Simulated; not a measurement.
**What DFT gives for NaCuO₂**

```yaml
crystal:
  lattice:
    - [6.30028, 0.00000, 0.00000]
    - [6.24693, -1.36269, -5.20173]
    - [6.24693, 1.36269, -5.20173]
  atoms:
    - { symbol: Na, position: [0.25000, 0.25000, 0.25000] }
    - { symbol: Na, position: [0.75000, 0.75000, 0.75000] }
    - { symbol: O, position: [0.22205, 0.11135, 0.11135] }
    - { symbol: O, position: [0.72205, 0.61135, 0.61135] }
    - { symbol: O, position: [0.27795, 0.38865, 0.38865] }
    - { symbol: O, position: [0.77795, 0.88865, 0.88865] }
    - { symbol: Cu, position: [0.00000, 0.00000, 0.00000] }
    - { symbol: Cu, position: [0.50000, 0.50000, 0.50000] }
```

Method: r2SCAN, collinear spin; PAW, plane waves to 500 eV, 5×7×7 (shifted by 0.5, 0.5, 0.5 steps) mesh, fermi-dirac occupations (width 0.0166 eV), atoms fixed.

The state carries no moments; the state need not be the lowest.

Task: Is the cell too large or too small?

Result: The pressure is 1.1 GPa (compression positive), so with the atoms held at these fractions the cell would first expand.

Task: Is there a gap, and of what kind?

Result: The gap is 0.86 eV, indirect or between spins (the least direct gap found is 1.30 eV).

Task: Which orbitals make up the band edges?

Result: Within 0.7 eV of the edges, the states project mainly on O p (65 %) and Cu d (32 %) below the gap and on O p (55 %) and Cu d (39 %) above it.

Task: What is the formation energy?

Result: -1.16 eV an atom against the elements' usual phases (free molecules for gases, crystals otherwise, with no correction for O₂ or N₂), so it is bound against them; other compounds may still compete. Relaxing would lower it.

Task: Which element gives electrons and which takes them?

Result: Bader charges in e: Na +0.87, Cu +1.27, O -1.07. In the mean Cu gives up most and O takes most.

Origin: a database entry at a rescaled volume. Caveats: the input typed no starting moments.

Run time: the run behind this (8 atoms in its input) needed 4.8 min of wall time on one thread (processor not recorded). The program was a development build.
